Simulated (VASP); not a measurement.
# Al15VN16 (a cell with a defect): single point with PBEsol+U

The system is Al15VN16 (a cell with a defect).

```
V Al N
1.0
     6.22000    0.00000    0.00000
    -3.11000    5.38668    0.00000
     0.00000    0.00000    9.96000
V Al N
1 15 16
Direct
  0.33333 0.16667 0.00000
  0.33333 0.16667 0.50000
  0.33333 0.66667 0.00000
  0.33333 0.66667 0.50000
  0.83333 0.16667 0.00000
  0.83333 0.16667 0.50000
  0.83333 0.66667 0.00000
  0.83333 0.66667 0.50000
  0.16667 0.33333 0.25000
  0.16667 0.33333 0.75000
  0.16667 0.83333 0.25000
  0.16667 0.83333 0.75000
  0.66667 0.33333 0.25000
  0.66667 0.33333 0.75000
  0.66667 0.83333 0.25000
  0.66667 0.83333 0.75000
  0.33333 0.16667 0.19100
  0.33333 0.16667 0.69100
  0.33333 0.66667 0.19100
  0.33333 0.66667 0.69100
  0.83333 0.16667 0.19100
  0.83333 0.16667 0.69100
  0.83333 0.66667 0.19100
  0.83333 0.66667 0.69100
  0.16667 0.33333 0.44100
  0.16667 0.33333 0.94100
  0.16667 0.83333 0.44100
  0.16667 0.83333 0.94100
  0.66667 0.33333 0.44100
  0.66667 0.33333 0.94100
  0.66667 0.83333 0.44100
  0.66667 0.83333 0.94100
```

```yaml
Program: VASP 6.6.1
Task: single point
Functional: PBEsol
Potentials_or_basis: VASP PAW PBE potentials, release 64 (V_sv, Al, N)
Cutoff: 450 eV
k_mesh: 3 × 3 × 2
Occupations: gaussian, width 0.03 eV
Spin: collinear spin, ferromagnetic start
Hubbard_terms: V d U = 3 eV
Dq: 0
Further_INCAR_settings: LREAL = Auto; ALGO = Normal; EDIFF = 1e-05
```

```json
{
  "Largest force": "2.057 eV/Å",
  "Band gap on the k mesh": "1.81 eV, indirect (least direct gap 1.93 eV)",
  "Net moment": "2.00 μB per cell",
  "Site moments": "V +1.81; Al +0.00, +0.01; N -0.01, -0.00, +0.00 μB",
  "Valence electrons inside the program's atomic spheres": "V 11.88; Al 0.81; N 3.84"
}
```

Forces on the atoms (eV/Å):
```
V    0.000  0.000 -0.317
Al   0.000  0.000 -0.091
Al  -0.049 -0.028  0.052
Al   0.000  0.000 -0.017
Al   0.000  0.056  0.052
Al   0.000  0.000 -0.017
Al   0.049 -0.028  0.052
Al   0.000  0.000 -0.017
Al   0.010 -0.006  0.012
Al  -0.070  0.041 -0.032
Al   0.000  0.012  0.012
Al   0.000 -0.081 -0.032
Al  -0.010 -0.006  0.012
Al   0.070  0.041 -0.032
Al   0.000  0.000  0.023
Al   0.000  0.000 -0.014
N    0.000  0.000  2.039
N    0.000  0.000  0.096
N    0.003  0.002 -0.012
N    0.021  0.012  0.002
N    0.000 -0.004 -0.012
N    0.000 -0.024  0.002
N   -0.003  0.002 -0.012
N   -0.021  0.012  0.002
N   -0.014  0.008  0.043
N   -1.698  0.980 -0.625
N    0.000 -0.016  0.043
N    0.000 -1.960 -0.625
N    0.014  0.008  0.043
N    1.698  0.980 -0.625
N    0.000  0.000  0.010
N    0.000  0.000 -0.014
```

Levels at points of the mesh, in eV from the valence-band top:
Spin up:
```
           k point  band 66  band 67  band 68  band 69  band 70  band 71  band 72  band 73  band 74  band 75
(0.00, 0.00, 0.00)    -2.45    -2.45    -2.32    -0.15    -0.15     2.00     2.06     2.17     2.17     3.01
(0.00, 0.00, 0.50)    -2.63    -2.49    -2.49    -0.12    -0.12     1.81     2.05     2.05     2.76     2.76
```
Spin down:
| k point | band 66 | band 67 | band 68 | band 69 | band 70 | band 71 |
| --- | --- | --- | --- | --- | --- | --- |
| (0.00, 0.00, 0.00) | -2.44 | -2.44 | -2.29 | 2.02 | 2.51 | 2.56 |
| (0.00, 0.00, 0.50) | -2.62 | -2.47 | -2.47 | 2.20 | 2.39 | 2.39 |

Eigenvalues of the final occupation matrices:
```
    site  spin  trace               eigenvalues
site 1 d     1   2.54  0.25 0.25 0.25 0.89 0.89
site 1 d     2   0.75  0.06 0.06 0.21 0.21 0.21
```

Wall time 8.9 min on 1 thread of Intel(R) Xeon(R) Platinum 8559C (Emerald Rapids), with other jobs on the host, peak memory 0.61 GiB.

Caveat: the PAW data sets were made with another functional, which shifts forces and pressure a little. The state reached can hang on the start; a lower one may exist.
